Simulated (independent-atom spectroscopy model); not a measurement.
BaHgO₂: electron backscattering and penetration

Material: BaHgO₂, density 6.303 g/cm³ (from a DFT-relaxed cell). Monte Carlo simulation with 6000 electron tracks, free-atom Dirac elastic cross sections and the Joy-Luo stopping power; no straggling, secondaries or channelling.

Input settings:

```yaml
task: "sem"
elements: ["Ba", "Hg", "O"]
counts: [1, 1, 2]
density: 6.303   # g/cm^3
beam_energy: [10, 20, 50]   # keV
tilt: 30   # deg
```

Beam tilt 30° from the normal.

```tsv
beam (keV)	backscatter coefficient	mean exit energy / beam energy	depth holding 99 % of tracks (nm)	median deposition depth (nm)	radius holding 90 % of exits (nm)
10	0.46	0.76	520	150	270
20	0.47	0.77	1500	430	820
50	0.49	0.78	6500	1800	3600
```

Run: 1.6 s of CPU time on 1 thread of Intel(R) Xeon(R) Processor @ 2.60GHz (shared host), peak memory 0.87 GiB.
